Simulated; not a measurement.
# LuH2 (Fm-3m): further runs

One crystal, LuH2, is run at these levels: HSE06 form with a typed share of exact exchange, PBE0, PBEsol0; tasks: single point.

Program: an electronic-structure code. These are calculated values, not measurements. Logs are shortened: lines on timing, memory, paths and dates and some standing lists are left out, and cuts for length are marked.

### 1 The structure

Symmetry: Fm-3m, No. 225, cubic system. Conventional cell: a = 5.033 Å, b = 5.033 Å, c = 5.033 Å, α = 90.00°, β = 90.00°, γ = 90.00°. Around Lu (site symmetry m-3m) lie 8 H at 2.18 Å. Around H (site symmetry -43m) lie 4 Lu at 2.18 Å.

### 2 Single point, HSE06 form with a typed share of exact exchange

Contents of input:

```
crystal:
  lattice:
    - [0.0, 2.5165, 2.5165]
    - [2.5165, 0.0, 2.5165]
    - [2.5165, 2.5165, 0.0]
  atoms:
    - { symbol: Lu, position: [0.0, 0.0, 0.0] }
    - { symbol: H, position: [0.75, 0.75, 0.75] }
    - { symbol: H, position: [0.25, 0.25, 0.25] }
hamiltonian:
  xc: { exchange: pbe, correlation: pbe, exx: { coeff: 0.3, omega: 0.2 } }
  pseudopotentials: { kind: paw }
kpoints:
  mp_grid: { grid: [5, 5, 5] }
scf:
  occupations: { method: fermi_dirac, width: 0.05 }
output:
  forces: true
  stress: true
  eigenvalues: true
```

Potentials or basis: built-in PAW.

The program printed:

```text
Warning: output.stress: scf.convergence.dr2_threshold = 1e-7 eV (the SCF's general default) is looser than the 3e-10 eV advised for a printed stress (1e-10 eV for each atom of the cell: 3). What an SCF threshold leaves in a stress goes as its square root, and in the free energy as the threshold itself, and one threshold admits the most on a small cell: of the crystals measured, under no hybrid functional and no lock of the moments, on runs that ended without the residual-converged pass, on stresses that held no estimate of that error, the worst erred by over 100 MPa in a component at 1e-7 eV an atom and by under 5 at 1e-10. Set scf.convergence.dr2_threshold to 3e-10 eV or tighter. The threshold is an SCF's pass mark: one that does not reach it within its budget of iterations ends unconverged, or closes short of it on a stop that the run arms, and scf.convergence.dr2_threshold's page says what that costs each kind of run
Warning: output.stress: scf.exx.energy_threshold = 1e-6 eV is looser than the 3e-8 eV advised for a stress under a hybrid functional (1e-8 eV for each atom of the cell: 3). Every SCF of the exchange loop can meet its threshold on dr2 while the loop round them stops early: no threshold on dr2 bounds what that leaves in the stress. Set scf.exx.energy_threshold to 3e-8 eV or tighter. The threshold is the loop's pass mark: a loop that does not reach it within its budget of cycles ends unconverged, and scf.exx.energy_threshold's page has the law
GPUs: using 1 of 1 available (devices: 1).
Engine: dft, x86_64-unknown-linux-gnu
Pseudopotentials: kind: paw
Pseudopotential: Lu, paw, valence charge 25, recommended cutoff 420 eV (normal), Lu.paw
Pseudopotential: H, paw, valence charge 1, recommended cutoff 420 eV (normal), H.paw
Functional definition: unnamed
  parameter a_1 = 0.3
  parameter omega_1 = 0.2/angstrom
  exchange = pbe_x + (-a_1)*pbe_x_sr(omega_1) + a_1*exact_x_sr(omega_1)
  correlation = pbe_c
device memory: the entry about to start is reckoned to put 0.4 GiB on a device that reports 67.5 GiB free (of which the cap on the GPU budget leaves the run 18.0 GiB)
GPU FFT provider: cuFFT
GPU libraries: cuBLAS 13.8.2, cuFFT 12.4.0, cuSOLVER 12.3.4
Crystal: 3 atoms, lattice volume = 31.873 Å³
Basis set: ecut = 420 eV, 609 PW (Γ), exchange–correlation on 48×48×48 points (8 copies of the dense FFT grid, shifted against one another)
Bands: 18, of which v1, the nominal top of the filled ones, is band 14 counted from 1 (13 counted from 0)
Symmetry: 48 space group operations
Space group: Fm-3m (ITA 225), of the structure as read, at distance tolerance 3.2e-5 Å
k-points: 10 of 125
Non-local potential: Lu, projectors of the file, l = 0: 3, l = 1: 2, l = 2: 2, l = 3: 3
Non-local potential: H, projectors of the file, l = 0: 2, l = 1: 1
PAW form: soft (Blöchl's): semilocal exchange-correlation on the pseudo side does not see the compensation charge
PAW frozen core: Lu, regenerated for the run's functional, and the local potential with it (the file was generated under x = pbe(κ = 0.804, μ = 0.2195149727645171), c = pbe(β = 0.06672455060314922))
PAW one-centre angular grid: Lu, 590 points (default); XC on 96 Gauss nodes
PAW one-centre angular grid: H, 110 points (default); XC on 64 Gauss nodes
Initial density: superposition of atomic densities (neutral atoms: chi_scale 0, normalization atom), corrected by the library's trained network
Initial wavefunctions: pseudopotential atomic-orbital guess
GPU buffer pool allocated for 13824 grid points (all kernels)
GPU transforms: local potential and band sums: pruned to the plane-wave sphere, on 24×24×24
Functional: x = pbe(κ = 0.804, μ = 0.2195149727645171), c = pbe(β = 0.06672455060314922), warm-up for x = pbe(κ = 0.804, μ = 0.2195149727645171) + 0.3 (exact − pbe) at short range (hse, ω = 0.2 Å⁻¹), c = pbe(β = 0.06672455060314922)
SCF iter   1: F=—  HF=-14766.103180 eV  |F-HF|=—  |Δ(HF+E_count)|=         —  Δρ=2.49e-3  dr2=1.22e-3  ethr=1.77e-3  ⟨swp⟩=5.6  Hψ=735  notcnv=0
preconditioner: auto → none  [insulator: Δε(μ)=0.338 eV  Ē_g=14.444 eV  σ=0.050 eV  W_gap=0.84  n_scr=14 (ndim 8)  ℏωp=32.9 eV  f_vac=0.000  D(μ)=1.04/eV (n_scr^D=8)]
SCF iter   2: F=—  HF=-14766.103253 eV  |F-HF|=—  |Δ(HF+E_count)|=   7.30e-5  Δρ=1.78e-3  dr2=8.06e-4  ethr=4.52e-6  ⟨swp⟩=4.5  Hψ=637  notcnv=0
iter 3 solved again at ethr=9.55e-8 eV; its pass at ethr=2.99e-6 eV (dr2=2.58e-5 eV) is discarded
SCF iter   3: F=—  HF=-14766.102359 eV  |F-HF|=—  |Δ(HF+E_count)|=   8.94e-4  Δρ=4.60e-4  dr2=2.59e-5  ethr=9.55e-8  ⟨swp⟩=2.0  Hψ=841  notcnv=0
SCF iter   4: F=—  HF=-14766.102426 eV  |F-HF|=—  |Δ(HF+E_count)|=   6.75e-5  Δρ=3.11e-5  dr2=1.14e-7  ethr=9.55e-8  ⟨swp⟩=3.0  Hψ=344  notcnv=0
SCF iter   5: F=—  HF=-14766.102426 eV  |F-HF|=—  |Δ(HF+E_count)|=   6.76e-8  Δρ=9.19e-6  dr2=7.63e-9  ethr=4.21e-10  ⟨swp⟩=4.8  Hψ=559  notcnv=0
SCF iter   6: F=-14766.102426 eV  HF=-14766.102426 eV  |F-HF|=2.69e-10  |Δ(HF+E_count)|=   3.96e-9  Δρ=1.86e-6  dr2=2.72e-10  ethr=2.82e-11  ⟨swp⟩=4.0  Hψ=441  notcnv=0
SCF 1 converged in 6 iterations: F = -14766.102426 eV  dr2 = 2.72e-10
device memory: the entry about to start is reckoned to put 1.0 GiB on a device that reports 63.2 GiB free (of which the cap on the GPU budget leaves the run 18.0 GiB)
GPU FFT provider: cuFFT
GPU libraries: cuBLAS 13.8.2, cuFFT 12.4.0, cuSOLVER 12.3.4
Initial density: handed on by an earlier stage of this run
Initial wavefunctions: those handed on with the density
GPU buffer pool allocated for 13824 grid points (all kernels)
GPU transforms: local potential and band sums: pruned to the plane-wave sphere, on 24×24×24
Functional: x = pbe(κ = 0.804, μ = 0.2195149727645171) + 0.3 (exact − pbe) at short range (hse, ω = 0.2 Å⁻¹), c = pbe(β = 0.06672455060314922)
Exchange kernel: α = 0.3000, screened, ω = 0.2000 Å⁻¹, Wigner–Seitz truncation, v(0) = 1117.9160 eV·Å³, q-mesh 5×5×5, nearest image of the exchange supercell L = 17.79 Å, pair-density grid 15×15×15, without the augmentation charges, whose exchange is taken in its separable form by FFT convolution over the k-point mesh (sized by the pseudopotential files, 20×20×20 at the most), smooth part of the exact exchange by density-matrix convolution in up to 1.26 GiB of GPU memory as planned if the GPU has room (build and FFT work areas not counted)
Frozen-core exchange: fock
iter 1 solved again at ethr=4.00e-5 eV; its pass at ethr=1.00e-1 eV (dr2=1.08e-2 eV) is discarded
SCF iter   1: F=—  HF=-14766.226460 eV  |F-HF|=—  |Δ(HF+E_count)|=         —  Δρ=1.54e-2  dr2=4.54e-2  ethr=4.00e-5  ⟨swp⟩=5.0  Hψ=1013  notcnv=0
eigensolver tolerance schedule calibrated: the retry pair's looser diagonalisation under-reported the residual by θ = 0.74 (0.22/decade); ethr = c·dr2/N_el runs at the constant in force after the calibration composes with the one it found (an armed cap, an earlier calibration), c = 2.1e-2
preconditioner: auto → none  [insulator: Δε(μ)=0.448 eV  Ē_g=18.514 eV  σ=0.050 eV  W_gap=0.85  n_scr=14 (ndim 8)  ℏωp=32.9 eV  f_vac=0.000  D(μ)=0.97/eV (n_scr^D=8)]
SCF iter   2: F=—  HF=-14766.148447 eV  |F-HF|=—  |Δ(HF+E_count)|=   7.80e-2  Δρ=1.03e-2  dr2=3.01e-2  ethr=3.24e-5  ⟨swp⟩=4.2  Hψ=701  notcnv=0
SCF iter   3: F=—  HF=-14766.115465 eV  |F-HF|=—  |Δ(HF+E_count)|=   3.30e-2  Δρ=1.58e-3  dr2=1.85e-3  ethr=2.04e-5  ⟨swp⟩=4.0  Hψ=646  notcnv=0
SCF iter   4: F=—  HF=-14766.133171 eV  |F-HF|=—  |Δ(HF+E_count)|=   1.77e-2  Δρ=1.24e-3  dr2=3.44e-4  ethr=2.86e-7  ⟨swp⟩=5.0  Hψ=726  notcnv=0
SCF iter   5: F=—  HF=-14766.132520 eV  |F-HF|=—  |Δ(HF+E_count)|=   6.51e-4  Δρ=1.80e-4  dr2=3.63e-5  ethr=2.53e-7  ⟨swp⟩=4.0  Hψ=537  notcnv=0
SCF iter   6: F=-14766.132803 eV  HF=-14766.132817 eV  |F-HF|=1.44e-5  |Δ(HF+E_count)|=   2.97e-4  Δρ=2.00e-4  dr2=1.10e-5  ethr=3.84e-9  ⟨swp⟩=5.0  Hψ=742  notcnv=0
SCF 2 stopped early in 6 iterations: F = -14766.132803 eV  dr2 = 1.10e-5
hybrid outer 1: dexx = +1.934e-2 eV, tail = 8.68e-4 eV
GPU FFT provider: cuFFT
GPU libraries: cuBLAS 13.8.2, cuFFT 12.4.0, cuSOLVER 12.3.4
GPU buffer pool allocated for 13824 grid points (all kernels)
GPU transforms: local potential and band sums: pruned to the plane-wave sphere, on 24×24×24
Exchange kernel: α = 0.3000, screened, ω = 0.2000 Å⁻¹, Wigner–Seitz truncation, v(0) = 1117.9160 eV·Å³, q-mesh 5×5×5, nearest image of the exchange supercell L = 17.79 Å, pair-density grid 15×15×15, without the augmentation charges, whose exchange is taken in its separable form by FFT convolution over the k-point mesh (sized by the pseudopotential files, 20×20×20 at the most), smooth part of the exact exchange by density-matrix convolution in up to 1.26 GiB of GPU memory as planned if the GPU has room (build and FFT work areas not counted)
Frozen-core exchange: fock
SCF iter   1: F=—  HF=-14766.131862 eV  |F-HF|=—  |Δ(HF+E_count)|=         —  Δρ=4.68e-5  dr2=5.84e-7  ethr=1.61e-5  ⟨swp⟩=2.6  Hψ=366  notcnv=0
preconditioner: auto → none  [insulator: Δε(μ)=0.453 eV  Ē_g=17.910 eV  σ=0.050 eV  W_gap=0.85  n_scr=14 (ndim 8)  ℏωp=32.9 eV  f_vac=0.000  D(μ)=0.97/eV (n_scr^D=8)]
SCF iter   2: F=—  HF=-14766.131876 eV  |F-HF|=—  |Δ(HF+E_count)|=   1.39e-5  Δρ=4.57e-5  dr2=4.33e-7  ethr=7.59e-10  ⟨swp⟩=5.2  Hψ=802  notcnv=0
SCF iter   3: F=—  HF=-14766.131876 eV  |F-HF|=—  |Δ(HF+E_count)|=   2.40e-7  Δρ=2.05e-5  dr2=1.36e-7  ethr=7.59e-10  ⟨swp⟩=4.0  Hψ=491  notcnv=0
SCF iter   4: F=—  HF=-14766.131876 eV  |F-HF|=—  |Δ(HF+E_count)|=   1.88e-8  Δρ=3.26e-6  dr2=1.90e-7  ethr=3.10e-10  ⟨swp⟩=4.0  Hψ=454  notcnv=0
SCF iter   5: F=—  HF=-14766.131876 eV  |F-HF|=—  |Δ(HF+E_count)|=   7.13e-7  Δρ=9.75e-6  dr2=2.26e-8  ethr=3.01e-12  ⟨swp⟩=5.7  Hψ=775  notcnv=0  defer=1
SCF iter   6: F=-14766.131876 eV  HF=-14766.131876 eV  |F-HF|=2.36e-11  |Δ(HF+E_count)|=   8.75e-9  Δρ=4.64e-7  dr2=1.44e-9  ethr=3.01e-12  ⟨swp⟩=4.1  Hψ=425  notcnv=0
SCF 3 converged in 6 iterations: F = -14766.131876 eV  dr2 = 1.44e-9
  Residual-converged pass: ⟨swp⟩=2.9  Hψ=371  notcnv=0  max |occ|·‖R‖ = 2.1e-6 eV (tolerance 2.4e-6 eV)  dr2=1.44e-9  dr2_onsite=1.22e-10  max |Δocc| = 2.4e-15
hybrid outer 2: dexx = +3.202e-6 eV, tail = 2.11e-7 eV, Δε = 9.70e-3 eV (about 4.29e-4 eV left of the loop's levels)
GPU FFT provider: cuFFT
GPU libraries: cuBLAS 13.8.2, cuFFT 12.4.0, cuSOLVER 12.3.4
GPU buffer pool allocated for 13824 grid points (all kernels)
GPU transforms: local potential and band sums: pruned to the plane-wave sphere, on 24×24×24
Exchange kernel: α = 0.3000, screened, ω = 0.2000 Å⁻¹, Wigner–Seitz truncation, v(0) = 1117.9160 eV·Å³, q-mesh 5×5×5, nearest image of the exchange supercell L = 17.79 Å, pair-density grid 15×15×15, without the augmentation charges, whose exchange is taken in its separable form by FFT convolution over the k-point mesh (sized by the pseudopotential files, 20×20×20 at the most), smooth part of the exact exchange by density-matrix convolution in up to 1.26 GiB of GPU memory as planned if the GPU has room (build and FFT work areas not counted)
Frozen-core exchange: fock
SCF iter   1: F=—  HF=-14766.131876 eV  |F-HF|=—  |Δ(HF+E_count)|=         —  Δρ=2.11e-6  dr2=6.13e-10  ethr=3.90e-9  ⟨swp⟩=4.9  Hψ=394  notcnv=0
SCF iter   2: F=-14766.131876 eV  HF=-14766.131876 eV  |F-HF|=6.73e-11  |Δ(HF+E_count)|=   1.58e-9  Δρ=8.68e-7  dr2=2.62e-10  ethr=1.53e-12  ⟨swp⟩=5.0  Hψ=629  notcnv=0
SCF 4 converged in 2 iterations: F = -14766.131876 eV  dr2 = 2.62e-10
  Residual-converged pass: ⟨swp⟩=1.6  Hψ=200  notcnv=0  max |occ|·‖R‖ = 2.4e-6 eV (tolerance 2.4e-6 eV)  dr2=2.62e-10  dr2_onsite=1.52e-10  max |Δocc| = 7.2e-16
hybrid outer 3: dexx = +1.231e-9 eV, tail = 9.44e-10 eV, Δε = 1.70e-4 eV (about 2.85e-5 eV left of the loop's levels), ΔF = 2.89e-19 eV/Å (tail 2.39e-19)
hybrid SCF converged: 3 outer / 14 inner (+6 warm-up), last move |dexx| = 1.23e-9 eV, tail = 9.44e-10 eV
Stability not checked: this state was not tested for a lower state beside it, because the functional holds exact exchange (a hybrid, or Hartree-Fock), whose exchange loop this test does not read (fock_operator; see scf.lower_state_search)
Free energy (F): -14766.131876 eV
Frozen-core exchange: fock
Harris-Foulkes:  -14766.131876 eV  (|F-HF|=6.73e-11)
Internal energy: -14766.123769 eV  (E = F + TS)
E sigma→0 (E₀):  -14766.127823 eV
Entropy (-TS):   -0.008107 eV (-2.702 meV/atom)
Fermi energy:    13.445165 eV
--- Per-component energies (eV) ---
  E_band       = -81.083858
  E_kinetic    = 443.960167
  E_local      = -6799.675882  (includes V_loc(G=0)·N_el)
  E_nonlocal   = 564.184930
  E_hartree    = 2853.063111
  E_xc         = -179.098068
  E_vxc        = -211.729249  (∫ρ·V_xc dr)
  E_exx        = -132.701513  (= α·E_x^exact, valence–valence)
  E_paw        = -7287.686218  (= ΣΔE_a)
  E_vpaw       = 481.455678  (= ΣTr[D̂ρ^β])
  E_aug_tail   = -0.002330  (compensation charges beyond the density's cutoff)
  E_ewald      = -4230.173500
  E_core_change = 2.005533  (= ΣΔE_core)
  E_smearing   = -0.008107  (= −TS)
  E_closure    = -0.000000  (closes the sum)
  Σ components = -14766.131876   (vs F -14766.131876, Δ=0.00e0)
--- Forces (eV/Å), atoms counted from 1 ---
  atom   1  Lu     0.00000000     0.00000000     0.00000000
  atom   2  H     -0.00000000     0.00000000     0.00000000
  atom   3  H      0.00000000     0.00000000     0.00000000
  max |Σ_I F_I| component: 1.08e-19 eV/Å
--- Stress (GPa, compression-positive) ---
       -0.241970      -0.000000       0.000000
       -0.000000      -0.241970      -0.000000
        0.000000      -0.000000      -0.241970
  P = ⅓ Tr σ = -0.2420 GPa (-2.420 kbar)
--- Band table (eV; the first three rows and the last of 10) ---
  k-point 0: bands = ["-46.6939", "-15.6239", "-15.6239", "-15.6239", "2.3261", "4.5982", "4.8015", "4.8015", "4.8015", "4.8714", "4.8714", "4.8714", "11.9385", "15.3762", "15.3762", "15.3762", "18.5324", "18.5324"]
  k-point 1: bands = ["-46.6842", "-15.8152", "-15.6443", "-15.6443", "3.2959", "4.6302", "4.8074", "4.8137", "4.8137", "4.8497", "4.8497", "4.8722", "9.7509", "15.7563", "15.7563", "18.1510", "18.1510", "18.3019"]
  k-point 2: bands = ["-46.6683", "-16.1108", "-15.6774", "-15.6774", "4.6727", "4.7702", "4.8080", "4.8080", "4.8443", "4.8443", "4.8737", "5.1437", "8.1830", "15.4954", "15.4954", "18.6505", "19.5516", "19.5516"]
  k-point 9: bands = ["-46.6588", "-16.0275", "-15.8895", "-15.7610", "4.7636", "4.7697", "4.8039", "4.8188", "4.8266", "4.8331", "4.8386", "6.9850", "7.3828", "12.3603", "16.2806", "18.9803", "19.9044", "21.5687"]
```

Wall time 12 s (1 × NVIDIA H100 80GB HBM3 with 2 threads of AMD EPYC 7R13 (Zen 3), shared host); peak memory 1.5 GiB.

What came out:

```yaml
Free_energy: -14766.1319 eV
Pressure: -0.2 GPa
Band_gap_on_the_k_mesh: none (metal or under the smearing width)
```

Levels at points of the mesh, in eV from the Fermi level:
```tsv
k point	band 9	band 10	band 11	band 12	band 13	band 14	band 15	band 16	band 17	band 18
(0.00, 0.00, 0.00)	-8.64	-8.57	-8.57	-8.57	-1.51	1.93	1.93	1.93	5.09	5.09
```

Caveat: the k mesh is coarse (spacing up to 0.43 Å⁻¹), so the values aren't converged, least of all with exact exchange; the PAW data sets come from PBE, with cores solved anew for the run's functional, which leaves a small shift of forces and pressure; the thresholds are loose for stress.

[end of part 1 of 2]
